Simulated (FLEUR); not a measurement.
# Sn2Ir (Fm-3m) in FLEUR: further runs

The runs below take Sn2Ir through band structure, equation of state, with r2SCAN.

All numbers are computed with FLEUR MaX-R8.1 (later development tree); they aren't measurements. Logs are shortened: lines on timing, memory, paths and dates and some standing lists are left out, and cuts for length are marked.

## 1. The structure

It takes space group Fm-3m (No. 225, cubic). Conventional cell: a = 6.338 Å, b = 6.338 Å, c = 6.338 Å, α = 90.00°, β = 90.00°, γ = 90.00°. Around Ir (site symmetry m-3m) lie 8 Sn at 2.74 Å. Sn (site symmetry -43m) has 4 Ir at 2.74 Å as nearest neighbours.

## 2. Band structure, r2SCAN

Contents of inp.xml:

```xml
<?xml version="1.0" encoding="UTF-8" standalone="no"?>
<fleurInput fleurInputVersion="0.39">
   <comment>
      Sn2Ir                                                                                               
   </comment>
   <calculationSetup>
      <cutoffs Kmax="4.41" Gmax="13.7" GmaxXC="13.7" numbands="0"/>
      <scfLoop itmax="80" minDistance="0.0001" maxIterBroyd="30" imix="Anderson" alpha="0.05" precondParam="0.0" spinf="2.0" sdNocoIR="T"/>
      <coreElectrons ctail="F" frcor="F" kcrel="0" coretail_lmax="0"/>
      <xcFunctional name="LibXC" relativisticCorrections="F">
         <LibXCName exchange="mgga_x_r2scan" correlation="mgga_c_r2scan"/>
         <AuxGGA exchange="117" correlation="130"/>
      </xcFunctional>
      <magnetism jspins="1"/>
      <soc l_soc="F" theta="0.0" phi="0.0" spav="F"/>
      <expertModes spex="0" secvar="F"/>
      <geometryOptimization l_f="F" forcealpha="1.0" forcemix="BFGS" epsdisp="0.00001" epsforce="0.00001"/>
      <ldaU l_linMix="F" mixParam="0.05" spinf="1.0"/>
   </calculationSetup>
   <cell>
      <bzIntegration valenceElectrons="75.0" mode="hist" fermiSmearingEnergy="0.00183747">
         <kPointListSelection listName="default-1"/>
         <!-- k-points included here -->
         <xi:include xmlns:xi="http://www.w3.org/2001/XInclude" href="kpts.xml"> </xi:include>
      </bzIntegration>
[... 39 lines left out ...]
         <lo type="SCLO" l="0" n="4" eDeriv="0"/>
         <lo type="SCLO" l="1" n="4" eDeriv="0"/>
         <lo type="SCLO" l="1" n="4" eDeriv="1"/>
         <lo type="SCLO" l="2" n="4" eDeriv="2"/>
         <lo type="SCLO" l="3" n="4" eDeriv="2"/>
      </species>
   </atomSpecies>
   <atomGroups>
      <atomGroup species="Iridium (Ir)">
         <relPos label="                   1">.0000000000 .0000000000 .0000000000</relPos>
         <force calculate="T" relaxXYZ="TTT"/>
      </atomGroup>
      <atomGroup species="Tin (Sn)">
         <relPos label="                   2">-1.000/4.000 -1.000/4.000 -1.000/4.000</relPos>
         <relPos label="                   3">1.000/4.000 1.000/4.000 1.000/4.000</relPos>
         <force calculate="T" relaxXYZ="TTT"/>
      </atomGroup>
   </atomGroups>
   <output dos="F" band="F" slice="F">
      <checks vchk="F" cdinf="F"/>
      <bandDOS minEnergy="-.5*Htr" maxEnergy="0.5*Htr" sigma="0.015" storeEVData="T"/>
      <vacuumDOS vacdos="F" integ="F" star="F" nstars="0" locx1="0.0" locy1="0.0" locx2="0.0" locy2="0.0" nstm="0" tworkf="0.0"/>
      <unfoldingBand unfoldBand="F" supercellX="1" supercellY="1" supercellZ="1"/>
      <plotting iplot="0" polar="F">
         <plot TwoD="T" vec1="  1.0  0.0  0.0" vec2="  0.0  1.0  0.0" vec3="  0.0  0.0  1.0" zero="  0.0  0.0  0.0" file="plot"/>
      </plotting>
      <chargeDensitySlicing numkpt="0" minEigenval="0.0" maxEigenval="0.0" nnne="0" pallst="F"/>
      <specialOutput eonly="F"/>
      <moessbauerParams electricFieldGradient="T" isomerShift="T" coreHyperfine="T" valenceHyperfine="T"/>
      <magneticCircularDichroism mcd="F" energyLo="-10.0" energyUp="0.0"/>
   </output>
  <!-- We include the file relax.xml here to enable relaxations (see documentation) -->
  <xi:include xmlns:xi="http://www.w3.org/2001/XInclude" href="relax.xml"> <xi:fallback/> </xi:include>
</fleurInput>
```

Contents of crystal.txt:

```
Sn2Ir
&input cartesian=F /
0.0000000000  3.1690000000  3.1690000000
3.1690000000  0.0000000000  3.1690000000
3.1690000000  3.1690000000  0.0000000000
1.8897261246
1.0 1.0 1.0

3
77 0.0000000000  0.0000000000  0.0000000000
50 0.7500000000  0.7500000000  0.7500000000
50 0.2500000000  0.2500000000  0.2500000000

&kpt div1=7 div2=7 div3=7 gamma=T /
```

Contents of inp.xml (bands):

```
<?xml version="1.0" encoding="UTF-8" standalone="no"?>
<fleurInput fleurInputVersion="0.39">
   <comment>
      Sn2Ir                                                                                               
   </comment>
   <calculationSetup>
      <cutoffs Kmax="4.41" Gmax="13.7" GmaxXC="13.7" numbands="0"/>
      <scfLoop itmax="80" minDistance="0.0001" maxIterBroyd="30" imix="Anderson" alpha="0.05" precondParam="0.0" spinf="2.0" sdNocoIR="T"/>
      <coreElectrons ctail="F" frcor="F" kcrel="0" coretail_lmax="0"/>
      <xcFunctional name="LibXC" relativisticCorrections="F">
         <LibXCName exchange="mgga_x_r2scan" correlation="mgga_c_r2scan"/>
         <AuxGGA exchange="117" correlation="130"/>
      </xcFunctional>
      <magnetism jspins="1"/>
      <soc l_soc="F" theta="0.0" phi="0.0" spav="F"/>
      <expertModes spex="0" secvar="F"/>
      <geometryOptimization l_f="F" forcealpha="1.0" forcemix="BFGS" epsdisp="0.00001" epsforce="0.00001"/>
      <ldaU l_linMix="F" mixParam="0.05" spinf="1.0"/>
   </calculationSetup>
   <cell>
      <bzIntegration valenceElectrons="75.0" mode="hist" fermiSmearingEnergy="0.00183747">
         <kPointListSelection listName="path-1"/>
         <!-- k-points included here -->
         <xi:include xmlns:xi="http://www.w3.org/2001/XInclude" href="kpts.xml"> </xi:include>
      </bzIntegration>
      <!-- symmetry operations included here -->
[... 37 lines left out ...]
         <energyParameters s="5" p="5" d="4" f="4"/>
         <lo type="SCLO" l="0" n="4" eDeriv="0"/>
         <lo type="SCLO" l="1" n="4" eDeriv="0"/>
         <lo type="SCLO" l="1" n="4" eDeriv="1"/>
         <lo type="SCLO" l="2" n="4" eDeriv="2"/>
         <lo type="SCLO" l="3" n="4" eDeriv="2"/>
      </species>
   </atomSpecies>
   <atomGroups>
      <atomGroup species="Iridium (Ir)">
         <relPos label="                   1">.0000000000 .0000000000 .0000000000</relPos>
         <force calculate="T" relaxXYZ="TTT"/>
      </atomGroup>
      <atomGroup species="Tin (Sn)">
         <relPos label="                   2">-1.000/4.000 -1.000/4.000 -1.000/4.000</relPos>
         <relPos label="                   3">1.000/4.000 1.000/4.000 1.000/4.000</relPos>
         <force calculate="T" relaxXYZ="TTT"/>
      </atomGroup>
   </atomGroups>
   <output dos="F" band="T" slice="F">
      <checks vchk="F" cdinf="F"/>
      <bandDOS minEnergy="-.5*Htr" maxEnergy="0.5*Htr" sigma="0.015" storeEVData="T"/>
      <vacuumDOS vacdos="F" integ="F" star="F" nstars="0" locx1="0.0" locy1="0.0" locx2="0.0" locy2="0.0" nstm="0" tworkf="0.0"/>
      <unfoldingBand unfoldBand="F" supercellX="1" supercellY="1" supercellZ="1"/>
      <plotting iplot="0" polar="F">
         <plot TwoD="T" vec1="  1.0  0.0  0.0" vec2="  0.0  1.0  0.0" vec3="  0.0  0.0  1.0" zero="  0.0  0.0  0.0" file="plot"/>
      </plotting>
      <chargeDensitySlicing numkpt="0" minEigenval="0.0" maxEigenval="0.0" nnne="0" pallst="F"/>
      <specialOutput eonly="F"/>
      <moessbauerParams electricFieldGradient="T" isomerShift="T" coreHyperfine="T" valenceHyperfine="T"/>
      <magneticCircularDichroism mcd="F" energyLo="-10.0" energyUp="0.0"/>
   </output>
  <!-- We include the file relax.xml here to enable relaxations (see documentation) -->
  <xi:include xmlns:xi="http://www.w3.org/2001/XInclude" href="relax.xml"> <xi:fallback/> </xi:include>
</fleurInput>
```

Potentials or basis: all-electron, FLAPW.

Launch:

```sh
$ inpgen -f crystal.txt -profile fastHighL
$ # inp.xml edited to the form shown
$ fleur_MPI
$ fleur_MPI   # second run, on inp.xml (bands)
```

Standard output:

```text
Welcome to FLEUR        (www.flapw.de)
      MaX-Release 8.1          (www.max-centre.eu)
 func_ids         498         497         498         497
 MetaGGA potential functional detected - V_tau will be computed
 Auxiliary Potential for radial basis: exchange=         117  correlation=         130
The functional 'Re-regularized SCAN exchange by Furness et al' is an exchange functional, it belongs to the 'MGGA' family and is defined in the reference(s):
[1] J. W. Furness, A. D. Kaplan, J. Ning, J. P. Perdew, and J. Sun.,  J. Phys. Chem. Lett. 11, 8208-8215 (2020)
[2] J. W. Furness, A. D. Kaplan, J. Ning, J. P. Perdew, and J. Sun.,  J. Phys. Chem. Lett. 11, 9248-9248 (2020)
The functional 'Re-regularized SCAN correlation by Furness et al' is a correlation functional, it belongs to the 'MGGA' family and is defined in the reference(s):
[1] J. W. Furness, A. D. Kaplan, J. Ning, J. P. Perdew, and J. Sun.,  J. Phys. Chem. Lett. 11, 8208-8215 (2020)
[2] J. W. Furness, A. D. Kaplan, J. Ning, J. P. Perdew, and J. Sun.,  J. Phys. Chem. Lett. 11, 9248-9248 (2020)
 Using same functional for VXC and EXC

 ========== k-point set info ==========
 Selected k-point list: default-1
 k-point list type: mesh
 7 x 7 x 7
 Number of k points: 20

 ------------Calculation Setup---------------------------
 Number of MPI-tasks      :            1
 Number of PE/node        :            1
 Number of OMP-threads    :            1
 Most efficient MPI parallelization for:
           1           2           4           5          10          20
 Additional eigenvalue parallelization possible
 Number of basis functions:          779
 Approximate size of matrices (H+S) per k-point:         0.009 GB
 --------------------------------------------------------
The functional 'Hammer, Hansen, and Norskov' is an exchange functional, it belongs to the 'GGA' family and is defined in the reference(s):
[1] B. Hammer, L. B. Hansen, and J. K. Nørskov.,  Phys. Rev. B 59, 7413 (1999)
The functional 'Perdew, Burke & Ernzerhof' is a correlation functional, it belongs to the 'GGA' family and is defined in the reference(s):
[1] J. P. Perdew, K. Burke, and M. Ernzerhof.,  Phys. Rev. Lett. 77, 3865 (1996)
[2] J. P. Perdew, K. Burke, and M. Ernzerhof.,  Phys. Rev. Lett. 78, 1396 (1997)
 Using same functional for VXC and EXC
 Using auxiliary GGA potential for the first iteration of MetaGGA calculation.
 Reset of history
 Reset of history
 Iteration:     1   Distance:      39.92321398 me/bohr^3
The functional 'Hammer, Hansen, and Norskov' is an exchange functional, it belongs to the 'GGA' family and is defined in the reference(s):
[1] B. Hammer, L. B. Hansen, and J. K. Nørskov.,  Phys. Rev. B 59, 7413 (1999)
The functional 'Perdew, Burke & Ernzerhof' is a correlation functional, it belongs to the 'GGA' family and is defined in the reference(s):
[1] J. P. Perdew, K. Burke, and M. Ernzerhof.,  Phys. Rev. Lett. 77, 3865 (1996)
[2] J. P. Perdew, K. Burke, and M. Ernzerhof.,  Phys. Rev. Lett. 78, 1396 (1997)
 Using same functional for VXC and EXC
 Iteration:     2   Distance:      37.61082379 me/bohr^3
The functional 'Hammer, Hansen, and Norskov' is an exchange functional, it belongs to the 'GGA' family and is defined in the reference(s):
[1] B. Hammer, L. B. Hansen, and J. K. Nørskov.,  Phys. Rev. B 59, 7413 (1999)
The functional 'Perdew, Burke & Ernzerhof' is a correlation functional, it belongs to the 'GGA' family and is defined in the reference(s):
[1] J. P. Perdew, K. Burke, and M. Ernzerhof.,  Phys. Rev. Lett. 77, 3865 (1996)
[2] J. P. Perdew, K. Burke, and M. Ernzerhof.,  Phys. Rev. Lett. 78, 1396 (1997)
 Using same functional for VXC and EXC
 Iteration:     3   Distance:      35.51446978 me/bohr^3
The functional 'Hammer, Hansen, and Norskov' is an exchange functional, it belongs to the 'GGA' family and is defined in the reference(s):
[1] B. Hammer, L. B. Hansen, and J. K. Nørskov.,  Phys. Rev. B 59, 7413 (1999)
The functional 'Perdew, Burke & Ernzerhof' is a correlation functional, it belongs to the 'GGA' family and is defined in the reference(s):
[1] J. P. Perdew, K. Burke, and M. Ernzerhof.,  Phys. Rev. Lett. 77, 3865 (1996)
[2] J. P. Perdew, K. Burke, and M. Ernzerhof.,  Phys. Rev. Lett. 78, 1396 (1997)
 Using same functional for VXC and EXC
 Iteration:     4   Distance:      18.41475946 me/bohr^3
The functional 'Hammer, Hansen, and Norskov' is an exchange functional, it belongs to the 'GGA' family and is defined in the reference(s):
[1] B. Hammer, L. B. Hansen, and J. K. Nørskov.,  Phys. Rev. B 59, 7413 (1999)
The functional 'Perdew, Burke & Ernzerhof' is a correlation functional, it belongs to the 'GGA' family and is defined in the reference(s):
[1] J. P. Perdew, K. Burke, and M. Ernzerhof.,  Phys. Rev. Lett. 77, 3865 (1996)
[2] J. P. Perdew, K. Burke, and M. Ernzerhof.,  Phys. Rev. Lett. 78, 1396 (1997)
 Using same functional for VXC and EXC
 Iteration:     5   Distance:       8.17927279 me/bohr^3
The functional 'Hammer, Hansen, and Norskov' is an exchange functional, it belongs to the 'GGA' family and is defined in the reference(s):
[1] B. Hammer, L. B. Hansen, and J. K. Nørskov.,  Phys. Rev. B 59, 7413 (1999)
The functional 'Perdew, Burke & Ernzerhof' is a correlation functional, it belongs to the 'GGA' family and is defined in the reference(s):
[1] J. P. Perdew, K. Burke, and M. Ernzerhof.,  Phys. Rev. Lett. 77, 3865 (1996)
[2] J. P. Perdew, K. Burke, and M. Ernzerhof.,  Phys. Rev. Lett. 78, 1396 (1997)
 Using same functional for VXC and EXC
 Iteration:     6   Distance:       3.45676042 me/bohr^3
The functional 'Hammer, Hansen, and Norskov' is an exchange functional, it belongs to the 'GGA' family and is defined in the reference(s):
[1] B. Hammer, L. B. Hansen, and J. K. Nørskov.,  Phys. Rev. B 59, 7413 (1999)
The functional 'Perdew, Burke & Ernzerhof' is a correlation functional, it belongs to the 'GGA' family and is defined in the reference(s):
[1] J. P. Perdew, K. Burke, and M. Ernzerhof.,  Phys. Rev. Lett. 77, 3865 (1996)
[2] J. P. Perdew, K. Burke, and M. Ernzerhof.,  Phys. Rev. Lett. 78, 1396 (1997)
 Using same functional for VXC and EXC
[... 40 lines left out ...]
[2] J. P. Perdew, K. Burke, and M. Ernzerhof.,  Phys. Rev. Lett. 78, 1396 (1997)
 Using same functional for VXC and EXC
 Iteration:    13   Distance:       0.00171203 me/bohr^3
The functional 'Hammer, Hansen, and Norskov' is an exchange functional, it belongs to the 'GGA' family and is defined in the reference(s):
[1] B. Hammer, L. B. Hansen, and J. K. Nørskov.,  Phys. Rev. B 59, 7413 (1999)
The functional 'Perdew, Burke & Ernzerhof' is a correlation functional, it belongs to the 'GGA' family and is defined in the reference(s):
[1] J. P. Perdew, K. Burke, and M. Ernzerhof.,  Phys. Rev. Lett. 77, 3865 (1996)
[2] J. P. Perdew, K. Burke, and M. Ernzerhof.,  Phys. Rev. Lett. 78, 1396 (1997)
 Using same functional for VXC and EXC
 Iteration:    14   Distance:       0.00055976 me/bohr^3
The functional 'Hammer, Hansen, and Norskov' is an exchange functional, it belongs to the 'GGA' family and is defined in the reference(s):
[1] B. Hammer, L. B. Hansen, and J. K. Nørskov.,  Phys. Rev. B 59, 7413 (1999)
The functional 'Perdew, Burke & Ernzerhof' is a correlation functional, it belongs to the 'GGA' family and is defined in the reference(s):
[1] J. P. Perdew, K. Burke, and M. Ernzerhof.,  Phys. Rev. Lett. 77, 3865 (1996)
[2] J. P. Perdew, K. Burke, and M. Ernzerhof.,  Phys. Rev. Lett. 78, 1396 (1997)
 Using same functional for VXC and EXC
 Iteration:    15   Distance:       0.00062957 me/bohr^3
The functional 'Hammer, Hansen, and Norskov' is an exchange functional, it belongs to the 'GGA' family and is defined in the reference(s):
[1] B. Hammer, L. B. Hansen, and J. K. Nørskov.,  Phys. Rev. B 59, 7413 (1999)
The functional 'Perdew, Burke & Ernzerhof' is a correlation functional, it belongs to the 'GGA' family and is defined in the reference(s):
[1] J. P. Perdew, K. Burke, and M. Ernzerhof.,  Phys. Rev. Lett. 77, 3865 (1996)
[2] J. P. Perdew, K. Burke, and M. Ernzerhof.,  Phys. Rev. Lett. 78, 1396 (1997)
 Using same functional for VXC and EXC
 Iteration:    16   Distance:       0.00014247 me/bohr^3
The functional 'Hammer, Hansen, and Norskov' is an exchange functional, it belongs to the 'GGA' family and is defined in the reference(s):
[1] B. Hammer, L. B. Hansen, and J. K. Nørskov.,  Phys. Rev. B 59, 7413 (1999)
The functional 'Perdew, Burke & Ernzerhof' is a correlation functional, it belongs to the 'GGA' family and is defined in the reference(s):
[1] J. P. Perdew, K. Burke, and M. Ernzerhof.,  Phys. Rev. Lett. 77, 3865 (1996)
[2] J. P. Perdew, K. Burke, and M. Ernzerhof.,  Phys. Rev. Lett. 78, 1396 (1997)
 Using same functional for VXC and EXC
 Iteration:    17   Distance:       0.00003109 me/bohr^3

 ********************************************************************
 Run finished successfully
 Stop message:
   all done
 ********************************************************************
```

It took 2.4 min on 1 thread of Arm Neoverse V1, shared host; peak memory 0.09 GiB.

Results:

| Quantity | Value |
| --- | --- |
| Free energy | -822189.7111 eV |
| Band gap along the path | none (metal or under the smearing width) |
| Valence electrons inside the program's atomic spheres | Ir 29.98; Sn 19.16 (radii Ir 2.59, Sn 2.22 bohr) |

Levels at the corners of the path, in eV from the Fermi level:
| point | band 34 | band 35 | band 36 | band 37 | band 38 | band 39 | band 40 | band 41 | band 42 | band 43 |
| --- | --- | --- | --- | --- | --- | --- | --- | --- | --- | --- |
| Γ | -2.31 | -2.31 | -1.92 | 3.79 | 3.79 | 3.79 | 4.19 | 4.19 | 4.19 | 4.92 |
| X | -3.08 | -2.59 | -2.59 | -2.33 | -2.13 | 1.53 | 3.61 | 8.77 | 8.77 | 8.99 |
| W | -2.61 | -2.61 | -2.57 | -2.17 | -0.89 | 3.69 | 3.69 | 5.84 | 6.22 | 7.74 |
| K | -3.24 | -2.83 | -2.27 | -1.63 | -1.28 | 2.13 | 5.00 | 6.11 | 6.37 | 8.39 |
| Γ | -2.31 | -2.31 | -1.92 | 3.79 | 3.79 | 3.79 | 4.19 | 4.19 | 4.19 | 4.92 |
| L | -3.01 | -2.20 | -2.20 | -0.07 | -0.07 | 1.62 | 2.94 | 4.46 | 4.46 | 9.29 |
| U | -3.24 | -2.83 | -2.27 | -1.63 | -1.28 | 2.13 | 5.00 | 6.11 | 6.37 | 8.39 |
| W | -2.61 | -2.61 | -2.57 | -2.17 | -0.89 | 3.69 | 3.69 | 5.84 | 6.22 | 7.74 |
| L | -3.01 | -2.20 | -2.20 | -0.07 | -0.07 | 1.62 | 2.94 | 4.46 | 4.46 | 9.29 |
| K | -3.24 | -2.83 | -2.27 | -1.63 | -1.28 | 2.13 | 5.00 | 6.11 | 6.37 | 8.39 |
| U | -3.24 | -2.83 | -2.27 | -1.63 | -1.28 | 2.13 | 5.00 | 6.11 | 6.37 | 8.39 |
| X | -3.08 | -2.59 | -2.59 | -2.33 | -2.13 | 1.53 | 3.61 | 8.77 | 8.77 | 8.99 |

Core levels (eV from the Fermi level):
| atom | levels |
| --- | --- |
| 1 Ir | 1s1/2 -76018.2, 2s1/2 -13282.8, 2p1/2 -12721.0, 2p3/2 -11093.3, 3s1/2 -3101.6, 3p1/2 -2850.5, 3p3/2 -2494.0, 4s1/2 -656.6, 3d3/2 -2076.0, 3d5/2 -1999.0, 4p1/2 -550.7, 4p3/2 -466.4, 4d3/2 -293.1, 4d5/2 -277.5 |
| 2 Sn | 1s1/2 -28992.7, 2s1/2 -4371.7, 2p1/2 -4082.6, 2p3/2 -3852.0, 3s1/2 -840.0, 3p1/2 -722.7, 3p3/2 -680.6, 3d3/2 -473.5, 3d5/2 -464.8 |
| 3 Sn | 1s1/2 -28992.7, 2s1/2 -4371.7, 2p1/2 -4082.6, 2p3/2 -3852.0, 3s1/2 -840.0, 3p1/2 -722.7, 3p3/2 -680.6, 3d3/2 -473.5, 3d5/2 -464.8 |

Caveat: the meta-GGA is that of a development version, with a GGA for the radial functions and cores and without core tails; spin-orbit coupling is left out, which moves the levels of the heavy elements.

[end of part 1 of 2]
